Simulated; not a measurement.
# InAs: computed properties

These are results of an electronic-structure code, DFT PBE, scalar-relativistic, plane waves, PAW, not measurements.

Settings: cutoff 420 eV, Γ-centred mesh 12×12×6 on the computed 4-atom cell, Gaussian smearing of 0.10 eV; no spin polarisation.

The structure is relaxed at this level of theory with its symmetry kept. This wurtzite form isn't the usual stable structure of the compound.

```cif
data_structure
_symmetry_space_group_name_H-M 'P 1'
_symmetry_Int_Tables_number 1
_cell_length_a 4.3651
_cell_length_b 4.3651
_cell_length_c 7.1729
_cell_angle_alpha 90.000
_cell_angle_beta 90.000
_cell_angle_gamma 120.000
_cell_volume 118.36
loop_
_atom_site_label
_atom_site_type_symbol
_atom_site_fract_x
_atom_site_fract_y
_atom_site_fract_z
_atom_site_occupancy
In1 In 0.66667 0.33333 0.50049 1
In2 In 0.33333 0.66667 0.00049 1
As1 As 0.66667 0.33333 0.87501 1
As2 As 0.33333 0.66667 0.37501 1
```

Task: Formation energy from the elements' standard states (uncorrected)?

Result: -0.235 eV/atom.

Task: Kohn–Sham band gap?

Result: zero, with almost no states at the Fermi level.

Task: Density of states at the Fermi level?

Result: 0.00 states/eV per cell (so small that it hangs on the mesh: a semimetal, or crossings between mesh points).

Task: Löwdin character within 0.5 eV of the Fermi level?

Result: As 4p 85 %, In 5p 11 %.

Task: Bader charges (e)?

Result: In (2 in the cell) 0.75, As (2 in the cell) -0.75.

Run times: 3 timed runs behind this took 16 s to 1.7 min of wall time each, on one thread of Intel Xeon Platinum 8488C (Sapphire Rapids), where recorded. For example: PBE single point, 1.7 min. Launch command of the longest: `dft run input.yaml --threads 1 --pin off --max-ram 2560MiB --backend cpu --events-out ev --progress --plain --runs-dir out`. Some hosts were shared, and the program was a development build.
